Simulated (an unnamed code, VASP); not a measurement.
## CsH: VASP beside the unnamed code

File INCAR:

```
PREC = Accurate ; ENCUT = 520
EDIFF = 1E-6 ; ISMEAR = -1
SIGMA = 0.02 ; LREAL = F
LASPH = T ; NELM = 80
ALGO = Normal ; ISIF = 2
LWAVE = F ; LCHARG = F
GGA = PE ; NBANDS = 12
```

File KPOINTS:

```
regular mesh
0
Gamma
  8 8 8
```

Contents of POSCAR:

```
CsH
1.0
    0.0000000000      3.1234741258      3.1234741258
    3.1234741258      0.0000000000      3.1234741258
    3.1234741258      3.1234741258      0.0000000000
Cs H
1 1
Direct
    0.0000000000      0.0000000000      0.0000000000
    0.5000000000      0.5000000000      0.5000000000
```

Input for the unnamed code:

```yaml
crystal:
  lattice:
    - [0.0, 3.1234741258, 3.1234741258]
    - [3.1234741258, 0.0, 3.1234741258]
    - [3.1234741258, 3.1234741258, 0.0]
  atoms:
    - { symbol: Cs, position: [0.0, 0.0, 0.0] }
    - { symbol: H, position: [0.5, 0.5, 0.5] }
kpoints:
  mp_grid: { grid: [8, 8, 8] }
scf:
  occupations: { method: fermi_dirac, width: 0.02 }
hamiltonian:
  xc: pbe
  pseudopotentials: { kind: all_electron, lapw: { basis_error: 0.0005 } }
output:
  forces: true
  stress: true
  eigenvalues: true
```

Change from the starting cell: volume scaled by 0.9405.

Alike in both runs: task single point; functional PBE; k mesh 8 × 8 × 8; occupations fermi-dirac, width 0.02 eV; no spin polarisation.

|  | VASP | unnamed code |
| --- | --- | --- |
| version | VASP 6.6.1 | unnamed code |
| potentials or method | VASP PAW PBE potentials, release 64 (Cs_sv, H) | all-electron LAPW, scalar-relativistic |
| plane-wave cutoff (eV) | 520 | see its input |

VASP gave:

```
gap on the k mesh at the Fermi level (eV) : 2.24
pressure (GPa)                            : 1.0
```

Question: Estimate the unnamed code's values.

Answer: gap on the k mesh at the Fermi level (eV): 2.26; pressure (GPa): 1.0.

The unnamed code ran all-electron here, so the differences hold the error of VASP's frozen core and of both bases.

Caveats: spin-orbit coupling is left out, which moves the levels of the heavy elements. A k mesh can miss the band edges.
